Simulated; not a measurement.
Runs of the program on BiPd. It takes space group P6_3/mmc (No. 194, hexagonal). The conventional cell has a = 4.230 Å, b = 4.230 Å, c = 5.690 Å, α = 90.00°, β = 90.00°, γ = 120.00°. Bi (site symmetry -6m2) is surrounded by 6 Pd at 2.83 Å. Pd (site symmetry -3m) is surrounded by 6 Bi at 2.83 Å and 2 Pd at 2.85 Å. Measurements of this composition are mostly on another form, of space group No. 4.

```csv
level,cutoff (eV),gap on the mesh (eV),pressure (GPa)
r2SCAN,500,none,2.6
PBE0,420,none,1.5
PBEsol,420,none,(b)
LDA,420,none,(a)
r2SCAN0,500,none,0.1
```

Alike in all rows: task projected density of states; potentials or basis built-in PAW; no spin polarisation; cell as given; k mesh 4 × 4 × 3; smearing fermi-dirac 0.05 eV; the mesh is coarse, so values aren't converged.

Q: Fill in the values left out.

A: (a) -2.9; (b) 0.0.

Caveats: all runs use coarse meshes; spin-orbit coupling is left out, which moves the levels of the heavy elements; the PAW data sets come from PBE, with cores solved anew for the run's functional, which leaves a small shift of forces and pressure; the density of states is complete only up to the lowest level of the last band computed; the thresholds are loose for stress (some runs).

A k mesh can miss the band edges, and the runs leave out spin-orbit coupling on Bi, Pd.

A gap of «none» marks a metal or a gap under the smearing width.

Time and hardware: 5 timed runs behind this (inputs of 4 atoms) needed 3.9 to 45 s of wall time each (median 7.6 s), on 2 threads of Arm Neoverse V1. Launch command: `dft run input.yaml --threads 2 --pin off --max-ram 5632MiB --backend cpu --events-out ev --progress --plain --runs-dir out`. The hosts were shared, so the times are rough. The program was a development build.
